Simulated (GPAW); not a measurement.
# SmAl3Pd2 in GPAW: the effect of strain

Crystal: SmAl3Pd2.

```xyz
6
Lattice="5.1966 0.0000 0.0000 -2.5983 4.5004 0.0000 0.0000 0.0000 4.1997" Properties=species:S:1:pos:R:3 pbc="T T T"
Sm    0.0000    0.0000    0.0000
Pd    2.5983    1.5001    0.0000
Pd    0.0000    3.0002    0.0000
Al   -1.2991    2.2502    2.0999
Al    1.2991    2.2502    2.0999
Al    2.5983    0.0000    2.0999
```

The cell isn't the ideal one: strain = -0.04.

Alike in all runs:

- Program: GPAW 26.7.0
- Task: single point
- Functional: PBE
- Potentials or basis: GPAW PAW data sets (gpaw-data 1.2.1)
- Cutoff: 800 eV
- Basis: pw
- k mesh: 5 × 5 × 5
- Occupations: fermi-dirac, width 0.05 eV
- Spin: collinear spin, ferromagnetic start
- Starting moments: [5.0, 0.0, 0.0, 0.0, 0.0, 0.0] μB
- Maxiter: 150

One run gave: pressure 9.4 GPa; moment 5.69 μB. Which strain did it use?
A. -0.02
B. 0.01
C. -0.04

A.

```tsv
strain	pressure (GPa)	moment (μB)
-0.04	15.4	5.64
0.01	2.4	5.80
-0.02	9.4	5.69
```

Caveats: one-centre terms of the f shell are cut off; the density grid can change from cell to cell, which puts small steps into energies and stress; the magnetic or orbital state may not be the lowest.

Run times: 3 timed runs behind this (PBE single point; inputs of 6 atoms) needed 4.4 to 6 min of wall time each, on one thread of Arm Neoverse V1 or Arm Neoverse V2. The hosts were shared with other jobs, which can slow a run.
